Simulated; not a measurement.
The system is Ga.

```
Ga
1.0
     1.38300   -4.02650    0.00000
     1.38300    4.02650    0.00000
    -0.11745    0.00000    3.32993
Ga
2
Direct
  0.13100 0.86900 0.75000
  0.86900 0.13100 0.25000
```

This isn't the form of Ga at room conditions, which is orthorhombic.

Base run:

```yaml
Program: an electronic-structure code
Functional: r2SCAN
Potentials_or_basis: all-electron LAPW, scalar-relativistic
Cutoff: 256 eV (chosen from the basis error)
Basis_error_allowed: 0.001 eV/atom
k_mesh: 10 × 10 × 8
Occupations: fermi-dirac, width 0.05 eV
Spin: no spin polarisation
```

Its results: pressure -1.4 GPa; largest force 0.215 eV/Å.

Question: The run is repeated on the same cell with these changes: functional from r2SCAN to LDA. What comes out?

Answer: Pressure -3.9 GPa; largest force 0.179 eV/Å.

Time and hardware: of two timed runs behind this (inputs of 2 atoms), the shorter took 47 s of wall time and the longer 56 s, on one thread of Arm Neoverse V2. The hosts were shared, and the program was a development build.
